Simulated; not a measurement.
Input and command of a plane-wave DFT calculation:

```yaml
crystal:
  lattice:
    - [3.61, 0.0, 0.0]
    - [0.0, 3.62, 0.0]
    - [0.0, 0.0, 7.67]
  atoms:
    - { symbol: Al, position: [0.0, 0.5, 0.07] }
    - { symbol: Al, position: [0.5, 0.0, 0.93] }
    - { symbol: Cl, position: [0.5, 0.5, 0.3] }
    - { symbol: Cl, position: [0.0, 0.0, 0.7] }
    - { symbol: O, position: [0.5, 0.5, 0.94] }
    - { symbol: O, position: [0.0, 0.0, 0.06] }
basis:
  ecutwfc: 420
kpoints:
  mp_grid: { grid: [6, 6, 4] }
hamiltonian:
  xc: pbe
  dispersion: d3bj
scf:
  occupations: { method: gaussian, width: 0.1 }
output:
  forces: true
  stress: true
  eigenvalues: true
relax:
  adjacent_minimum: "off"
  f_tol: 0.05
  max_steps: 80
  cell: { stress_tol: 0.5 }
```

```bash
dft run input.yaml --threads 1 --pin off --max-ram 2560MiB --backend cpu --events-out ev --progress --plain --runs-dir out
```

Processor: Arm Neoverse V1, 1 thread, on a host shared with other jobs.

**Question.** How long does it run, and how much memory does it take?

**Answer.** About 61 s on 1 thread of Arm Neoverse V1, on a shared host, peak memory 0.39 GiB. It solves 22 bands at 48 k points (the mesh reduced by the symmetry that the task leaves, which can be less than the crystal's) with about 1733 plane waves (on the last cell), in 50 SCF iterations over 8 ionic steps.
